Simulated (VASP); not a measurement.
The system is TlBi2.

```
CELL_PARAMETERS angstrom
5.70866 0.00000 0.00000
-2.85433 4.94385 0.00000
0.00000 0.00000 3.39376
ATOMIC_POSITIONS crystal
Bi 0.33333 0.66667 0.50000
Bi 0.66667 0.33333 0.50000
Tl 0.00000 0.00000 0.00000
```

The cell is a database's computed one.

| Quantity | Value |
| --- | --- |
| Program | VASP 6.6.1 |
| Task | relaxation of cell and atoms |
| Functional | RPBE |
| Dispersion | D4 |
| Potentials or basis | VASP PAW PBE potentials, release 64 (Bi_d, Tl_d) |
| Cutoff | 600 eV |
| k mesh | 6 × 6 × 8 |
| Occupations | fermi-dirac, width 0.05 eV |
| Spin | no spin polarisation |

At the start: pressure -1.4 GPa; volume 31.93 Å³/atom.

Where does the relaxation end?

Over 3 steps the energy falls by 4.6 meV/atom and the volume is 30.91 Å³/atom (-3.2 %); space group P6/mmm (No. 191, to 0.05 Å).

The path:
```
step  energy change (eV)  largest force (eV/Å)  pressure (GPa)  volume (Å³)
   1              0.0000                0.0000           -1.38        95.78
   2             -0.0130                0.0000            0.35        92.03
   3             -0.0137                0.0000            0.00        92.72
```

Final structure:
```
Bi Tl
1.0
     5.65187    0.00000    0.00000
    -2.82594    4.89467    0.00000
     0.00000    0.00000    3.35164
Bi Tl
2 1
Direct
  0.33333 0.66667 0.50000
  0.66667 0.33333 0.50000
  0.00000 0.00000 0.00000
```

Caveat: the PAW data sets were made with another functional, which shifts forces and pressure a little; pairwise dispersion overbinds metals, which lowers pressure and volume.

Run time: the RPBE+D4 cell relaxation behind this (3 atoms in its input) took 2.8 min (wall time) on one MPI rank of Intel Xeon 6975P-C (Granite Rapids). Launch command: `mpirun -np 1 vasp_std > vasp.out`. The host was shared with other jobs, which can slow a run.
